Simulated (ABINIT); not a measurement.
The system is Mo2C.

```xyz
3
Lattice="3.0560 0.0000 0.0000 -1.5280 2.6466 0.0000 0.0000 0.0000 4.6390" Properties=species:S:1:pos:R:3 pbc="T T T"
Mo    1.5280    0.8822    3.4803
Mo    0.0000    1.7644    1.1587
C     0.0000    0.0000    2.3195
```

The cell comes from a database or a generator and needn't be the stable form of this composition.

Base run:

| Quantity | Value |
| --- | --- |
| Program | ABINIT 10.8.3 (patched build) |
| Functional | LDA |
| Potentials or basis | PseudoDojo NC SR LDA v0.4.1 standard |
| Cutoff | 952 eV |
| k mesh | 8 × 8 × 4 |
| Occupations | fermi-dirac, width 0.05 eV |
| Spin | no spin polarisation |

Its results: band gap on the k mesh none (metal or under the smearing width); pressure -11.1 GPa; largest force 0.310 eV/Å.

The run is repeated on the same cell with these changes: potentials or basis from PseudoDojo NC SR LDA v0.4.1 standard to PseudoDojo NC SR LDA v0.4 stringent; cutoff from 952 eV to 1007 eV. What comes out?

Band gap on the k mesh none (metal or under the smearing width); pressure -10.4 GPa; largest force 0.311 eV/Å.

Not every run made on this cell is shown here.

Of two timed runs behind this (LDA single point; inputs of 3 atoms), the shorter took 9.7 s of wall time and the longer 38 s, on 1 to 4 threads or MPI ranks of AMD EPYC 9R45 (Zen 5) or Intel Xeon 6975P-C (Granite Rapids). Launch command of the longer: `abinit run.abi > log 2>&1`. The hosts were shared, so the times are rough.
